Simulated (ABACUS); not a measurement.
Runs of ABACUS 3.10.1 on MgTe. It takes space group Fm-3m (No. 225, cubic). Conventional cell: a = 5.945 Å, b = 5.945 Å, c = 5.945 Å, α = 90.00°, β = 90.00°, γ = 90.00°. Te (site symmetry m-3m) has 6 Mg at 2.97 Å as nearest neighbours. Mg (site symmetry m-3m) is surrounded by 6 Te at 2.97 Å. The cell comes from a database or a generator and needn't be the stable form of this composition.

| level | D2 scale factor | gap on the mesh (eV) | pressure (GPa) | relaxed volume (Å³/atom) |
| --- | --- | --- | --- | --- |
| PBE+D3 | - | 0.45 | 0.0 | (b) |
| PBE+D3(BJ) | - | 0.46 | 0.0 | (a) |
| PBE | - | 0.43 | 0.0 | 26.71 |
| PBE+D2 | 0.75 | (c) | 0.0 | 26.22 |
| PBE+D3(BJ)+ABC | - | 0.46 | 0.0 | 25.54 |

Alike in all rows: task relaxation of cell and atoms; potentials or basis PseudoDojo NC SR 0.4.1 PBE standard, plane waves; no spin polarisation; cell relaxed; k mesh 6 × 6 × 6; cutoff (eV) 1143; smearing fermi-dirac 0.05 eV.

Task: Fill in the values left out.

Result: (a) 25.41; (b) 25.94; (c) 0.44.

Caveats: spin-orbit coupling is left out, which moves the levels of the heavy elements.

A k mesh can miss the band edges, and the runs leave out spin-orbit coupling on Te.

Timing: 5 timed runs behind this (inputs of 2 atoms) took 7.8 to 14 s of wall time each (median 12 s), on 4 MPI ranks of Intel Xeon at 2.6 GHz (Ice Lake). Among them: PBE+D2 cell relaxation, 7.8 s; PBE cell relaxation, 12 s; PBE+D3 cell relaxation, 12 s; PBE+D3(BJ) cell relaxation, 13 s. Each time covers all that its run computed. The hosts were shared with other jobs, which can slow a run.
